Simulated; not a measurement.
Wanted: the native input for a run.

```
Task                : single point
Functional          : PBE
Potentials or basis : built-in PAW
Cutoff              : 420 eV (not typed: the program's choice for these potentials)
k mesh              : 6 × 6 × 6
Occupations         : fermi-dirac, width 0.05 eV
Spin                : no spin polarisation
```

The system is BaTiO3.

```
Ba Ti O
1.0
     2.82767   -4.89766    0.00000
     5.65534    0.00000    0.00000
     2.82767   -1.63255    4.63546
Ba Ti O
2 2 6
Direct
  0.91779 0.96775 0.97384
  0.57743 0.65456 0.34893
  0.85544 0.70465 0.78241
  0.22545 0.19420 0.34593
  0.10784 0.46592 0.94252
  0.52682 0.06235 0.36076
  0.62665 0.39895 0.01957
  0.86137 0.04878 0.56098
  0.50458 0.98890 0.05292
  0.81793 0.53523 0.54825
```

The cell isn't the ideal one: all atoms moved at random, sigma 0.4 Å a component.

The input as run:

input.yaml

```yaml
crystal:
  lattice:
    - [2.82766816, -4.89766492, 0.0]
    - [5.65533632, 0.0, 0.0]
    - [2.82766816, -1.63255497, 4.63546322]
  atoms:
    - { symbol: Ba, position: [0.91779247, 0.96775091, 0.97383736] }
    - { symbol: Ba, position: [0.57742951, 0.65455723, 0.34893146] }
    - { symbol: Ti, position: [0.85544443, 0.70465259, 0.78240916] }
    - { symbol: Ti, position: [0.2254501, 0.19420324, 0.34593407] }
    - { symbol: O, position: [0.10783783, 0.46592468, 0.94251724] }
    - { symbol: O, position: [0.52682404, 0.06235204, 0.36075773] }
    - { symbol: O, position: [0.62664548, 0.39895374, 0.01956568] }
    - { symbol: O, position: [0.86136909, 0.0487807, 0.56098022] }
    - { symbol: O, position: [0.50457995, 0.98889507, 0.05291614] }
    - { symbol: O, position: [0.8179271, 0.5352298, 0.54825093] }
hamiltonian:
  xc: pbe
  pseudopotentials: { kind: paw }
kpoints:
  mp_grid: { grid: [6, 6, 6] }
scf:
  occupations: { method: fermi_dirac, width: 0.05 }
output:
  forces: true
  stress: true
  eigenvalues: true
  write_density: true
  write_potential: true
  elf: true
  volumetric_format: npy
```

Potentials or basis: built-in PAW.

Launch:

```sh
$ dft run input.yaml --threads 4 --pin off --max-ram 11264MiB --backend cpu --events-out ev --progress --plain --runs-dir out
```

Results of the run:

```json
{
  "Pressure": "64.7 GPa",
  "Largest force": "20.279 eV/Å",
  "Band gap on the k mesh": "0.37 eV, indirect (least direct gap 0.44 eV)"
}
```

Caveat: the pressure on the cell as given is tens of GPa; the pressure holds a Pulay correction of +0.5 GPa for the finite cutoff; spin-orbit coupling is left out, which moves the levels of the heavy elements; forces of over 1 eV/Å show positions far from the minimum, so gaps and moduli don't describe the material at rest.

Run time: 40 s on 4 threads of Arm Neoverse V1 (shared host), peak memory 0.81 GiB.
